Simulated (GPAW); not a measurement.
Input of a GPAW 26.7.0 run:

The input run.py:

```python
import numpy as np
from ase.dft.bandgap import bandgap
from ase.io import read, write
from gpaw import GPAW, PW
from gpaw.response.df import DielectricFunction

atoms = read('POSCAR')

calc = GPAW(mode=PW(450),
            xc='PBE',
            kpts={'size': (7, 7, 7), 'gamma': True},
            occupations={'name': 'fermi-dirac', 'width': 0.05},
            nbands=27,
            convergence={'density': 1e-06},
            maxiter=150,
            txt='gpaw.txt')
atoms.calc = calc
energy = atoms.get_potential_energy()
calc.write('gs.gpw')
write('result.traj', atoms)
print(f'Energy: {energy:.6f} eV')
print('Fermi level:', round(calc.get_fermi_level(), 4), 'eV')
print(f'Gap: {bandgap(calc)[0]:.4f} eV, direct: {bandgap(calc, direct=True)[0]:.4f} eV')

dense = calc.fixed_density(kpts={'size': (19, 19, 19), 'gamma': True},
                           nbands=52, convergence={'bands': 46, 'eigenstates': 1e-7},
                           update_fermi_level=True, txt='dense.txt')
dense.write('dense.gpw', mode='all')

df = DielectricFunction('dense.gpw', frequencies={'type': 'nonlinear', 'domega0': 0.1, 'omega2': 10},
                        eta=0.1, ecut=40, nbands=46, txt='df.txt')
for i, q_c in enumerate([[0.2105263158, 0.2105263158, 0.2105263158], [0.4210526316, 0.4210526316, 0.4210526316]]):
    eels0, eels = df.get_eels_spectrum(xc='ALDA', q_c=q_c, filename=f'eels_{i}.csv')
    q = np.linalg.norm(2 * np.pi * np.array(q_c) @ atoms.cell.reciprocal())
    w = df.get_frequencies()
    print(f'|q| = {q:.4f} 1/A: loss peak at {w[eels[w < 45].argmax()]:.3f} eV (below 45 eV)')
```

POSCAR

```
TiPt
1.0
    3.1920000000      0.0000000000      0.0000000000
    0.0000000000      3.1920000000      0.0000000000
    0.0000000000      0.0000000000      3.1920000000
Pt Ti
1 1
Direct
    0.0000000000      0.0000000000      0.0000000000
    0.5000000000      0.5000000000      0.5000000000
```

Potentials or basis: GPAW PAW data sets (gpaw-data 1.2.1), pw.

Launch:

```console
$ OMP_NUM_THREADS=1 python run.py
```

Question: What does it give for the band gap on the k mesh?

Answer: None (metal or under the smearing width).

Caveat: the highest transitions drop out of the frequency grid; the Lanczos chain is short for so many electrons, so humps in the spectrum may be artefacts. The run has no spin-orbit coupling, so splittings on Pt are missing.

Time and hardware: the GPAW run behind this (2 atoms in its input) needed 4 min of wall time on one thread of Arm Neoverse V1. The host was shared with other jobs.
